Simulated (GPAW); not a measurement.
Runs of GPAW 26.7.0 on Ti3Pt. It takes space group Pm-3n (No. 223, cubic). The conventional cell has a = 5.030 Å, b = 5.030 Å, c = 5.030 Å, α = 90.00°, β = 90.00°, γ = 90.00°. Around Pt (site symmetry m-3) lie 12 Ti at 2.81 Å. Ti (site symmetry -4m2) has 2 Ti at 2.51 to 2.52 Å and 4 Pt at 2.81 Å as nearest neighbours. 

```csv
level,gap on the mesh (eV),pressure (GPa),relaxed volume (Å³/atom)
PBEsol,none,0.1,15.45
PBEsol+D3(BJ),none,-0.1,(b)
PBEsol+D4,none,0.0,(a)
PBEsol+D3(BJ)+ATM,none,0.0,14.99
PBEsol+D3,none,-0.1,14.81
```

Alike in all rows: task relaxation of cell and atoms; potentials or basis PAW data sets generated in the run's folder for this functional, pw; no spin polarisation; cell relaxed; k mesh 5 × 5 × 5; cutoff (eV) 600; smearing fermi-dirac 0.05 eV.

**Question.** Estimate the missing entries.

**Answer.** (a) 15.29; (b) 14.84.

Caveats: the real-space grid changes only in steps as the cell moves; pairwise dispersion overbinds metals, which lowers pressure and volume (some runs).

A k mesh can miss the band edges, and the runs leave out spin-orbit coupling on Pt.

A gap of «none» marks a metal or a gap under the smearing width.

Not every run made on this cell is shown here.

Run times: 5 timed runs behind this (inputs of 8 atoms) took 4.8 to 6.3 min of wall time each (median 5.9 min), on one thread of Arm Neoverse V2. Among them: PBEsol cell relaxation, 4.8 min; PBEsol+D3 cell relaxation, 6.3 min. The times give a sense of scale, and aren't a controlled comparison. The hosts were shared, so the times are rough.
